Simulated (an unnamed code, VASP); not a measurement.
## One calculation of InAs, two programs

Contents of INCAR:

```
PREC = Accurate ; ENCUT = 520
EDIFF = 1E-6 ; ISMEAR = 0
SIGMA = 0.015 ; LREAL = False
LASPH = True ; NELM = 80
ALGO = Normal ; ISIF = 2
LWAVE = False ; LCHARG = True
GGA = PE ; LELF = True
LVHAR = True
```

File KPOINTS:

```
Automatic mesh
0
Gamma
  7 7 4
```

Contents of POSCAR:

```
InAs
1.0
    4.3113997005      0.0000000000      0.0000000000
   -2.1556998503      3.7337816665      0.0000000000
    0.0000000000      0.0000000000      7.0887855800
In As
2 2
Direct
    0.3333333333      0.6666666667      0.0005881400
    0.6666666667      0.3333333333      0.5005881400
    0.3333333333      0.6666666667      0.3749118600
    0.6666666667      0.3333333333      0.8749118600
```

Contents of input.yaml:

```yaml
crystal:
  lattice:
    - [4.3113997005, 0.0, 0.0]
    - [-2.1556998503, 3.7337816665, 0.0]
    - [0.0, 0.0, 7.08878558]
  atoms:
    - { symbol: In, position: [0.3333333333, 0.6666666667, 0.00058814] }
    - { symbol: In, position: [0.6666666667, 0.3333333333, 0.50058814] }
    - { symbol: As, position: [0.3333333333, 0.6666666667, 0.37491186] }
    - { symbol: As, position: [0.6666666667, 0.3333333333, 0.87491186] }
hamiltonian:
  xc: pbe
  pseudopotentials: { kind: paw }
kpoints:
  mp_grid: { grid: [7, 7, 4] }
scf:
  occupations: { method: gaussian, width: 0.015 }
output:
  forces: true
  stress: true
  eigenvalues: true
  write_density: true
  write_potential: true
  elf: true
  volumetric_format: npy
```

Measurements of this composition are mostly on another form, of space group No. 216.

Alike in both runs: task single point; functional PBE; k mesh 7 × 7 × 4; occupations gaussian, width 0.015 eV; no spin polarisation.

|  | VASP | unnamed code |
| --- | --- | --- |
| version | VASP 6.6.1 | unnamed code |
| potentials or method | VASP PAW PBE potentials, release 64 (In_d, As) | unnamed-code PAW |
| plane-wave cutoff (eV) | 520 | 420 |
| valence electrons in the cell | 36 | 56 |

|  | VASP | unnamed code | unnamed code less VASP |
| --- | --- | --- | --- |
| gap on the k mesh at the Fermi level (eV) | none | none | - |
| pressure (GPa) | 2.0 | 2.0 | -0.06 |
| rms of the force components (eV/Å) | 0.006 | 0.006 | 0.0000 |

Atom by atom the forces differ by 0.000 eV/Å (rms over components). A gap of «none» marks a metal or a gap that the smearing closes. The two sets of potentials don't hold the same shells in valence.

Caveats: this crystal is a semiconductor, whose small gap the functional closes, so the metal is an error of the method.

How long it took:

- unnamed code: 8.8 s of wall time on 2 threads of an Intel Xeon at 2.5 GHz (Skylake/Cascade Lake), started by `dft run input.yaml --threads 2 --pin off --max-ram 5632MiB --backend cpu --events-out ev --progress --plain --runs-dir out`.

Each run was timed once on a shared host, so it is rough. A run may also have computed things that aren't shown. The unnamed code was a development build.
